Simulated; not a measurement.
# Where the states of CaTl$_{3}$ lie

```cif
data_structure
_symmetry_space_group_name_H-M 'Pm-3m'
_symmetry_Int_Tables_number 221
_cell_length_a 4.7940
_cell_length_b 4.7940
_cell_length_c 4.7940
_cell_angle_alpha 90.000
_cell_angle_beta 90.000
_cell_angle_gamma 90.000
_cell_volume 110.18
loop_
_atom_site_label
_atom_site_type_symbol
_atom_site_symmetry_multiplicity
_atom_site_Wyckoff_symbol
_atom_site_fract_x
_atom_site_fract_y
_atom_site_fract_z
_atom_site_occupancy
Ca1 Ca 1 a 0.00000 0.00000 0.00000 1
Tl1 Tl 3 c 0.00000 0.50000 0.50000 1
```

The runs use the primitive cell with vectors (4.794, 0.000, 0.000), (0.000, 4.794, 0.000), (0.000, 0.000, 4.794) Å, to which the k mesh refers.

The cell is COD entry 5910146, as deposited and not checked against the literature; nothing was relaxed. It is an old determination, and later ones may differ.

Spin–orbit coupling is left out, though it moves levels of the heavy atoms by tenths of an eV or more.

Computed with DFT, PBE, all-electron LAPW, scalar-relativistic.

Sampling and basis: a Γ-centred 8×8×8 k mesh, Fermi–Dirac smearing of 0.03 eV, basis error target 0.5 meV/atom, no spin polarisation.

States per eV and cell, averaged over 0.4 eV, from -9.4 to 4.8 eV, with energies (bin centres) from the Fermi level; empty bins are left out. 

```json
{"E (eV)": "-9.3", "total": "0.26"}
{"E (eV)": "-8.9", "total": "0.53"}
{"E (eV)": "-8.5", "total": "0.78"}
{"E (eV)": "-8.1", "total": "1.07"}
{"E (eV)": "-7.7", "total": "0.92"}
{"E (eV)": "-7.3", "total": "0.72"}
{"E (eV)": "-6.9", "total": "0.75"}
{"E (eV)": "-6.5", "total": "1.21"}
{"E (eV)": "-6.1", "total": "2.01"}
{"E (eV)": "-5.7", "total": "1.68"}
{"E (eV)": "-5.3", "total": "1.57"}
{"E (eV)": "-4.9", "total": "1.29"}
{"E (eV)": "-4.5", "total": "1.00"}
{"E (eV)": "-4.1", "total": "0.87"}
{"E (eV)": "-3.7", "total": "0.33"}
{"E (eV)": "-3.3", "total": "0.00"}
{"E (eV)": "-2.9", "total": "0.05"}
{"E (eV)": "-2.5", "total": "0.79"}
{"E (eV)": "-2.1", "total": "1.28"}
{"E (eV)": "-1.7", "total": "1.78"}
{"E (eV)": "-1.3", "total": "1.97"}
{"E (eV)": "-0.9", "total": "2.23"}
{"E (eV)": "-0.5", "total": "2.66"}
{"E (eV)": "-0.1", "total": "2.32"}
{"E (eV)": "0.3", "total": "2.44"}
{"E (eV)": "0.7", "total": "1.45"}
{"E (eV)": "1.1", "total": "2.68"}
{"E (eV)": "1.5", "total": "0.84"}
{"E (eV)": "1.9", "total": "2.42"}
{"E (eV)": "2.3", "total": "2.56"}
{"E (eV)": "2.7", "total": "3.65"}
{"E (eV)": "3.1", "total": "4.66"}
{"E (eV)": "3.5", "total": "6.33"}
{"E (eV)": "3.9", "total": "4.23"}
{"E (eV)": "4.3", "total": "3.06"}
{"E (eV)": "4.7", "total": "3.45"}
```

The run behind this (4 atoms in its input) took 77 s of wall time on one thread (processor not recorded). The program was a development build.
